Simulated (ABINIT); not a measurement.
The system is EuF2.

```
Eu F
1.0
     0.00000    2.89800    2.89800
     2.89800    0.00000    2.89800
     2.89800    2.89800    0.00000
Eu F
1 2
Direct
  0.00000 0.00000 0.00000
  0.75000 0.75000 0.75000
  0.25000 0.25000 0.25000
```

```yaml
Program: ABINIT 10.8.3 (patched build)
Task: relaxation of cell and atoms
Functional: LDA
Potentials_or_basis: JTH PAW LDA v2.0
Cutoff: 626 eV
k_mesh: 6 × 6 × 6
Occupations: fermi-dirac, width 0.05 eV
Spin: collinear spin, ferromagnetic start
Starting_moments: "[7.0, 0.0, 0.0] μB"
```

At the start: pressure -4.5 GPa; volume 16.23 Å³/atom.

Q: Where does the relaxation end?

A: Over 5 steps the energy falls by 12.9 meV/atom and the volume is 15.35 Å³/atom (-5.4 %); space group Fm-3m (No. 225, to 0.05 Å); moment 6.99 μB per cell.

Step by step:
```
step  energy change (eV)  largest force (eV/Å)  pressure (GPa)  volume (Å³)
   1              0.0000                0.0000           -4.45        48.68
   2             -0.0164                0.0000           -3.49        48.02
   3             -0.0385                0.0000            0.46        45.81
   4             -0.0388                0.0000           -0.03        46.05
   5             -0.0388                0.0000            0.00        46.04
```

Final structure:
```
Eu F
1.0
     0.00000    2.84466    2.84466
     2.84466    0.00000    2.84466
     2.84466    2.84466    0.00000
Eu F
1 2
Direct
  0.00000 0.00000 0.00000
  0.75000 0.75000 0.75000
  0.25000 0.25000 0.25000
```

Caveat: a cell with one magnetic atom can't hold antiferromagnetic order, which such compounds often take; without U or exact exchange the f levels are misplaced, which can close gaps and shift moments and volumes.

Cost: the LDA cell relaxation behind this (3 atoms in its input) took 98 s of wall time on 4 MPI ranks of Intel Xeon 6975P-C (Granite Rapids). The command was `mpirun --bind-to none -np 4 abinit run.abi > log 2>&1`. The host was shared with other jobs, which can slow a run.
